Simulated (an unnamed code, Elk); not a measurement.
**LiCl: near-edge spectrum at the Cl L2,3 edge**

```
CELL_PARAMETERS angstrom
0.00000 2.56476 2.56476
2.56476 0.00000 2.56476
2.56476 2.56476 0.00000
ATOMIC_POSITIONS crystal
Li 0.00000 0.00000 0.00000
Cl 0.50000 0.50000 0.50000
```

Atoms are numbered in the order listed.

The cell is COD entry 1011314, as deposited and not checked against the literature; nothing was relaxed. It is an old determination, and later ones may differ.

These are results of DFT, PBE, all-electron APW+lo, Dirac cores, scalar-relativistic bands with second-variational spin-orbit coupling (Elk 11.2.3 with local patches), not measurements.

Settings: a Γ-centred 9×9×9 k mesh, Fermi–Dirac smearing of 0.272 eV, R·Kmax = 8 on the mean sphere radius, lmax = 10, no spin polarisation; Elk's stock basis has no local orbital for empty d or f shells, so empty levels can lie too high; the unnamed code's LAPW agrees with Elk's plain run of this crystal within 0.15 eV in the gap (where the two part, Elk's levels and gaps are left out); second-variational spin–orbit splittings of p shells run somewhat low.

The Cl 2p shell is put among the bands by a local orbital, and Im ε is summed over dipole transitions between independent particles: no core hole and no many-body shifts, Lorentzian width 0.27 eV, then smoothed by a Gaussian of σ = 0.45 eV. The mean is that of the xx, yy and zz components. Energies count from the threshold (the core level to the lowest empty state), 188 eV on the Kohn–Sham scale; measured edges lie higher. Transitions from the deeper spin–orbit partner start 1.7 eV higher, and overlap the range shown. Heights depend on the basis. Peak positions grow less certain, by 1 to 2 eV, past some 12 eV over an onset, and fine ripples come from the finite k mesh.

Intensity scaled to 100 at the maximum of the mean:

```csv
E − threshold (eV),mean
-1.5,3
-0.9,5
-0.3,9
0.3,19
0.9,37
1.5,58
2.1,71
2.7,78
3.3,96
3.9,97
4.5,86
5.1,81
5.7,67
6.3,52
6.9,43
7.5,38
8.1,36
8.7,39
9.3,43
9.9,45
10.5,52
11.2,59
11.8,67
12.4,75
13.0,84
13.6,95
14.2,97
14.8,86
15.4,76
16.0,73
16.6,64
17.2,55
17.8,57
```

Problem. List the distinct peaks of the mean spectrum (prominence of 5 units or more within this range), on the full energy grid.

Solution. 3.7 eV (100), 13.9 eV (98).

Wall time with 2 atoms in the input: unnamed code, 3.5 s, on one thread (processor not recorded). The unnamed code was a development build.
